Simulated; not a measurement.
Exchange couplings of CoH (Fm-3m)

The source of the geometry is a structure from the Materials Project; atoms and cell stay fixed.

Functional, mesh and filling: PBE, 16×16×16 k mesh, Fermi–Dirac smearing of 0.05 eV. AE-PAW is all-electron PAW on datasets made for the crystal. Site moments are integrated in spheres about the atoms.

The run was typed so:

```yaml
crystal:
  lattice:
    - [0.0, 1.84296171, 1.84296171]
    - [1.84296171, 0.0, 1.84296171]
    - [1.84296171, 1.84296171, 0.0]
  atoms:
    - { symbol: Co, position: [0.0, 0.0, 0.0], spin: 1.2 }
    - { symbol: H, position: [0.5, 0.5, 0.5] }
magnetization:
  spin_polarized: true
kpoints:
  mp_grid: { grid: [16, 16, 16] }
  band_path:
    path:
      - [0.0, 0.0, 0.0]
      - [0.5, 0.0, 0.5]
      - [0.625, 0.25, 0.625]
      - [0.375, 0.375, 0.75]
      - [0.0, 0.0, 0.0]
      - [0.5, 0.5, 0.5]
      - [0.5, 0.25, 0.75]
      - [0.5, 0.0, 0.5]
    npoints: 8
scf:
  occupations: { method: fermi_dirac, width: 0.05 }
  lower_state_search: "off"
hamiltonian:
  xc: pbe
  pseudopotentials: { kind: all_electron, datasets: crystal }
output:
  eigenvalues: false
  eigenstates:
    nscf_kmesh: { grid: [16, 16, 16] }
    top_band: c17
    exchange_couplings: { magnetic: [{ species: Co }] }
```

Command: `dft run input.yaml --threads 2 --pin off --max-ram 5120MiB --backend cpu --events-out ev --progress --plain --runs-dir out`

Site moments (μB): Co1 1.17, H2 -0.02. Cell moment 1.18 μB.

Couplings come from the force theorem (directions of the magnetic atoms constrained, all else relaxed) on a 16×16×16 mesh, with E = −Σ J e_i·e_j over ordered pairs of unit vectors, so positive J favours parallel moments.

| pair | count | J AE-PAW (meV) | J, frozen-core files (meV) |
| --- | --- | --- | --- |
| Co1–Co at 2.61 Å | 12 | +12.89 | +12.77 |
| Co1–Co at 3.69 Å | 6 | -2.96 | -3.03 |
| Co1–Co at 4.51 Å | 24 | +0.17 | +0.16 |
| Co1–Co at 5.21 Å | 12 | -0.07 | -0.04 |
| Co1–Co at 5.83 Å | 24 | -0.18 | -0.17 |
| Co1–Co at 6.38 Å | 8 | -0.59 | -0.60 |
| Co1–Co at 6.90 Å | 48 | +0.52 | +0.52 |
| Co1–Co at 7.37 Å | 6 | -0.40 | -0.38 |

Q: What ordering temperature follows for classical moments?

A: 1110 K in mean field, and 810 K by Tyablikov's decoupling, from all shells, not only those listed. Mean field overestimates it as a rule, and the couplings show only that this order is stable against small turns, not that no other order lies lower.

The couplings come from one mesh, and their convergence in k wasn't tested.

The runs typed with the search for lower states off end where their start leads. The program couldn't verify every level among the many empty bands that the force theorem sums over. None of this fixes the real material's magnetic order: only patterns that fit the cell were computed, without spin fluctuations and on one mesh and smearing, with a functional that can overstate moments.

Run times: of two timed runs behind this (inputs of 2 atoms), the shorter took 2 min of wall time and the longer 2.2 min, on 2 threads of Arm Neoverse V1. The hosts were shared, and the program was a development build.
